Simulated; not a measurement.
# Ca₃Mg: what symmetry allows forces and stress to be

```
Ca Mg
1.0
     3.78350    0.00000    0.00000
    -1.89175    3.27661    0.00000
     0.00000    0.00000   12.59717
Ca Mg
3 1
Direct
  0.66667 0.33333 0.00000
  0.00000 0.00000 0.25867
  0.00000 0.00000 0.74133
  0.66667 0.33333 0.50000
```

All numbers below come from DFT PBE, scalar-relativistic, plane waves, PAW.

Settings: cutoff 420 eV, Γ-centred mesh 12×12×4 on the computed 4-atom cell, Gaussian smearing of 0.10 eV; no spin polarisation.

This distorted cell has space group P-6m2, with 12 operations.

Question: Without a calculation: in which directions can each atom feel a force?

Answer: A force must be left unchanged by every operation that keeps its atom in place, so it lies in the space that those operations leave fixed. Atoms that the group maps onto each other feel forces of one size.
```
atom site symmetry operations at the site equivalent to atom allowed force (Cartesian)
 Ca1           -6m2                      12                   1                       none
 Ca2            3m.                       6                   2   along (0.00, 0.00, 1.00)
 Ca3            3m.                       6                   2   along (0.00, 0.00, 1.00)
 Mg4           -6m2                      12                   4                       none
```

That leaves 1 independent force component of 12. A relaxation in this cell that keeps the symmetry moves the atoms in these directions alone.

Question: And the stress tensor?

Answer: It must be invariant under the point group, which leaves 2 independent components: yz, xz, xy vanish; xx = yy.

Question: Do the computed values obey this?

Answer: Yes. Forces (eV/Å):
```
Ca1  0.000  0.000  0.000
Ca2  0.000  0.000  0.253
Ca3  0.000  0.000 -0.253
Mg4  0.000  0.000  0.000
```

Stress (GPa, compression positive, xx yy zz yz xz xy): -0.02 -0.02 -2.06 0.00 0.00 0.00. The program imposes the same operations on density, forces and stress, so this confirms the analysis and is no independent test of the calculation.

Timing: the PBE single point behind this (4 atoms in its input) took 18 s of wall time on one thread (processor not recorded). The program was a development build.
